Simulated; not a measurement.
Permittivity against band gap in insulators

Plane-wave DFT, PBE, scalar-relativistic PAW potentials, cutoff 420 eV, no spin-orbit coupling; no spin polarisation. Relaxed crystals; ε∞, Born charges and zone-centre modes by linear response, the static permittivity ε0 as ε∞ plus the sum over polar modes (harmonic, 0 K, means of the diagonal; stability checked at Γ only), gaps on the k mesh. A strong mode gives over 5 % of ε0 − ε∞.

| crystal | k mesh | gap (eV) | ε∞ | largest Born charge (e) | lowest strong polar mode (cm⁻¹) |
| --- | --- | --- | --- | --- | --- |
| ZrO₂ (Fm-3m) | 8×8×8 | 3.32 | 5.81 | 5.75 | 220 |
| Al₂O₃ (R-3c) | 6×6×6 | 5.85 | 3.27 | 2.99 | 373 |
| Si₂N₂O (Cmc2_1) | 6×6×6 | 4.91 | 3.38 | 3.34 | 353 |
| Si₃N₄ (P6_3/m) | 6×6×8 | 4.27 | 4.28 | 3.37 | 356 |
| YOF (R-3m) | 6×6×6 | 4.98 | 3.41 | 3.68 | 212 |
| HfO₂ (P2_1/c) | 6×6×6 | 4.04 | 4.85 | 5.15 | 211 |

Question: Order these by static permittivity, and say what decides it.

Answer: ZrO₂ (Fm-3m) 48.3, HfO₂ (P2_1/c) 19.3, YOF (R-3m) 14.1, Al₂O₃ (R-3c) 11.0, Si₃N₄ (P6_3/m) 8.2, Si₂N₂O (Cmc2_1) 6.3. The lattice part ε0 − ε∞ is a sum over polar modes of terms that go as (mode charge)²/(Mω² V), with M the moving mass and V the cell volume. Mω² is the mode's spring constant, so weak springs, large Born charges and dense packing raise it. It is largest in ZrO₂ (Fm-3m) (42.5), although HfO₂ (P2_1/c) has the lowest strong polar mode: the modes near it give only 15 % of that crystal's lattice part, and charges and cell volume count as much as frequency.

Question: How thick may each film be at an equivalent oxide thickness of 1 nm, and which holds back direct tunnelling best?

Answer: A film of permittivity κ = ε0 and thickness t has the capacitance of SiO₂ (κ = 3.9) of thickness t × 3.9/κ, so t = κ/3.9 nm: ZrO₂ (Fm-3m) 12.4 nm, Al₂O₃ (R-3c) 2.8 nm, Si₂N₂O (Cmc2_1) 1.6 nm, Si₃N₄ (P6_3/m) 2.1 nm, YOF (R-3m) 3.6 nm, HfO₂ (P2_1/c) 4.9 nm. The tunnelling current falls as exp(−2t√(2m*Φ)/ħ), so at fixed capacitance the exponent goes as κ√(m*Φ). Band offsets and tunnelling masses weren't computed; with a barrier in proportion to the gap and equal masses the measure is κ√E_g: ZrO₂ (Fm-3m) 88, HfO₂ (P2_1/c) 39, YOF (R-3m) 31, Al₂O₃ (R-3c) 27, Si₃N₄ (P6_3/m) 17, Si₂N₂O (Cmc2_1) 14. By it ZrO₂ (Fm-3m) leads, with the highest κ too. A real choice also needs offsets of over 1 eV to both bands of the channel, stability against it, and few traps; Kohn–Sham gaps are too small and ε∞ somewhat too large, and films are often amorphous or of another phase. Values over 25 (ZrO₂ (Fm-3m)) rest on soft modes, whose harmonic frequency hangs on volume and functional, and can be off by tens of per cent or more; films over some 5 nm leak through traps and over the barrier rather than by direct tunnelling, and let the drain field fringe into a short channel. Cubic ZrO₂ and HfO₂ are high-temperature phases, unstable at the zone boundary at 0 K; the monoclinic phase has about half the permittivity.

Cost: about 100 core-minutes for the runs cited, on Intel Xeon 6975P-C (Granite Rapids), AMD EPYC (Zen 3), AMD EPYC 9R45 (Zen 5) and other processors (shared hosts).